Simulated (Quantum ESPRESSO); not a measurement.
SmS, 2 atoms in the cell. The structure is cubic, space group Fm-3m (No. 225). The conventional cell has a = 5.880 Å, b = 5.880 Å, c = 5.880 Å, α = 90.00°, β = 90.00°, γ = 90.00°. Sm (site symmetry m-3m) has 6 S at 2.94 Å as nearest neighbours. S (site symmetry m-3m) has 6 Sm at 2.94 Å as nearest neighbours. 

```yaml
Program: Quantum ESPRESSO 7.5
Task: band structure
Functional: PBEsol
Potentials_or_basis: SSSP 1.3 efficiency PBE
Cutoff: 748 eV
Density_cutoff: 5987 eV
k_mesh: 8 × 8 × 8
Occupations: fermi-dirac, width 0.05 eV
Spin: collinear spin, ferromagnetic start
Starting_moments: "[5.0, 0.0] μB"
Mixing_beta: 0.3
Most_SCF_iterations: 120
SCF_threshold: 4e-10 Ry
```

Potentials or basis: SSSP 1.3 efficiency PBE.

Launch:

```console
$ OMP_NUM_THREADS=1 mpirun -n 2 pw.x -nk 2 -in pw.in > pw.out
$ OMP_NUM_THREADS=1 mpirun -n 2 pw.x -nk 2 -in bands.in > bands.out
```

Hardware: 2 MPI ranks on AMD EPYC 9R45 96-Core Processor (Zen 5), on a shared host.

Question: Estimate the wall time of this run.

Answer: It took 74 s on 2 MPI ranks on AMD EPYC 9R45 96-Core Processor (Zen 5) (shared host), peak memory 0.72 GiB a rank. Counts: scf iterations 17, k pools 2, bands 21, k points 29, g dense 53497.
